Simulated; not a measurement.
Relax this structure to zero stress and force, keeping its symmetry:

```
CELL_PARAMETERS angstrom
4.35953 0.00000 0.00000
0.00000 4.36029 0.00000
0.00000 0.00000 2.87127
ATOMIC_POSITIONS crystal
Co 0.74055 0.65157 0.00000
Co 0.24055 0.84843 0.50000
Co 0.25945 0.34843 0.00000
Co 0.75945 0.15157 0.50000
C 0.00000 0.00000 0.00000
C 0.50000 0.50000 0.50000
```

The calculation used an electronic-structure code, DFT PBE, scalar-relativistic, plane waves, PAW.

Plane waves to 420 eV, a k mesh through Γ of 8×8×12 on the computed 6-atom cell and Gaussian smearing (0.10 eV); no spin polarisation.

Problem. What does it relax to?

Solution. The volume rises by 0.01 Å³/atom to 9.10 Å³/atom, and the energy falls by 0.1 meV/atom. Final structure:
```cif
data_structure
_symmetry_space_group_name_H-M 'Pnnm'
_symmetry_Int_Tables_number 58
_cell_length_a 4.3586
_cell_length_b 4.3635
_cell_length_c 2.8714
_cell_angle_alpha 90.000
_cell_angle_beta 90.000
_cell_angle_gamma 90.000
_cell_volume 54.61
loop_
_atom_site_label
_atom_site_type_symbol
_atom_site_symmetry_multiplicity
_atom_site_Wyckoff_symbol
_atom_site_fract_x
_atom_site_fract_y
_atom_site_fract_z
_atom_site_occupancy
Co1 Co 4 g 0.74164 0.64983 0.00000 1
C1 C 2 a 0.00000 0.00000 0.00000 1
```

Course of the relaxation (steps run on the plane waves of an earlier cell, and the basis is chosen afresh near the end, so energy and pressure can step there; trial steps that raised the energy were taken back; energies are free energies):

```json
{"step": "1", "E − E_final (meV/atom)": "0.1", "largest force component (eV/Å)": "0.034", "P (GPa)": "0.38", "V (Å³/atom)": "9.10"}
{"step": "2", "E − E_final (meV/atom)": "0.1", "largest force component (eV/Å)": "0.028", "P (GPa)": "0.21", "V (Å³/atom)": "9.10"}
{"step": "3", "E − E_final (meV/atom)": "0.0", "largest force component (eV/Å)": "0.005", "P (GPa)": "0.02", "V (Å³/atom)": "9.10"}
{"step": "4", "E − E_final (meV/atom)": "0.0", "largest force component (eV/Å)": "0.006", "P (GPa)": "0.00", "V (Å³/atom)": "9.10"}
{"step": "5", "E − E_final (meV/atom)": "0.0", "largest force component (eV/Å)": "0.000", "P (GPa)": "0.00", "V (Å³/atom)": "9.10"}
{"step": "6", "E − E_final (meV/atom)": "0.0", "largest force component (eV/Å)": "0.000", "P (GPa)": "0.00", "V (Å³/atom)": "9.10"}
```

Spin polarisation was left out, and a magnetic state may lie lower.

Cost: the PBE cell relaxation behind this (6 atoms in its input) took 70 s (wall time) on one thread (processor not recorded). Command: `dft run input.yaml --threads 1 --pin off --max-ram 2560MiB --backend cpu --events-out ev --progress --plain --runs-dir out`. The program was a development build.
